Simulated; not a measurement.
**Trial inputs on TaF$_{3}$**

All trials start from this input:

```yaml
crystal:
  lattice:
    - [3.9012, 0.0, 0.0]
    - [0.0, 3.9012, 0.0]
    - [0.0, 0.0, 3.9012]
  atoms:
    - { symbol: Ta, position: [0.0, 0.0, 0.0] }
    - { symbol: F, position: [0.5, 0.0, 0.0] }
    - { symbol: F, position: [0.0, 0.5, 0.0] }
    - { symbol: F, position: [0.0, 0.0, 0.5] }
basis:
  ecutwfc: 420
kpoints:
  mp_grid: { grid: [6, 6, 6] }
hamiltonian:
  xc: pbe
scf:
  occupations: { method: gaussian, width: 0.1 }
output:
  forces: true
  stress: true
  eigenvalues: true
```

Command:

```bash
dft run input.yaml --threads 1 --pin off --max-ram 1331MiB --backend cpu --events-out ev --progress --plain --runs-dir out
```

The run converges in 6 SCF iterations on 20 irreducible k-points: pressure 25.44 GPa, no gap.

These settings were drawn at random to show what each does; none of the numbers is a converged property of the crystal. Each trial's input is given as a difference from the reference's; energies are extrapolated to zero smearing where there is one, and pressure is positive in compression.

Trial 1:

```diff
-basis:
-  ecutwfc: 420
+basis: {}
 kpoints:
-  mp_grid: { grid: [6, 6, 6] }
+  mp_grid: { grid: [2, 2, 2] }
 hamiltonian:
+  dispersion: d4
 scf:
-  occupations: { method: gaussian, width: 0.1 }
+  occupations: { method: cold }
```

The run converges in 7 SCF iterations on 4 irreducible k-points: pressure 20.93 GPa, no gap.

Trial 2:

```diff
 basis:
+  ecutrho_ratio: 3
 scf:
-  occupations: { method: gaussian, width: 0.1 }
+  occupations: { method: fermi_dirac, width: "300 K" }
+  max_iter: 80
+  convergence: { dr2_threshold: "1e-8 eV" }
 output:
+  efg: {}
```

The run converges in 7 SCF iterations on 20 irreducible k-points: energy 0.51 meV per atom above the reference, pressure 25.40 GPa, no gap. It warns that the density cutoff lies under the recommended one; that field gradients leave spin–orbit coupling out; that the SCF threshold is loose for the stress.

Trial 3:

```diff
 basis:
-  ecutwfc: 420
+  ecutwfc: 240
 scf:
-  occupations: { method: gaussian, width: 0.1 }
+  occupations: { method: tetrahedron }
+md:
+  timestep: 1.0
+  n_steps: 4
+  ensemble: nvt_nose_hoover
+  temperature: 1200
+  initial_velocities: maxwell_boltzmann
+  seed: 18
```

The trajectory runs its 4 steps, with temperatures 1200, 1183, 1134, 1056, 956 K; at its end: pressure 25.80 GPa (unreliable at so low a cutoff), largest force 2.425 eV/Å (unreliable too), no gap. It warns that the printed bands weren't solved further after the SCF; that the cutoff lies under the recommended one, 420 eV for these potentials; that forces under tetrahedra are unreliable; that the SCF threshold is loose for the stress; that forces and stress under tetrahedra may miss the energy's slope.

Wall-clock times with 4 atoms in the input: PBE+D4 single point, 0.5 s; PBE single point (2 runs), 0.66 to 1.4 s each; PBE dynamics run, 10 s. They ran on one thread (processor not recorded). Each time covers all that its run computed. The program was a development build.
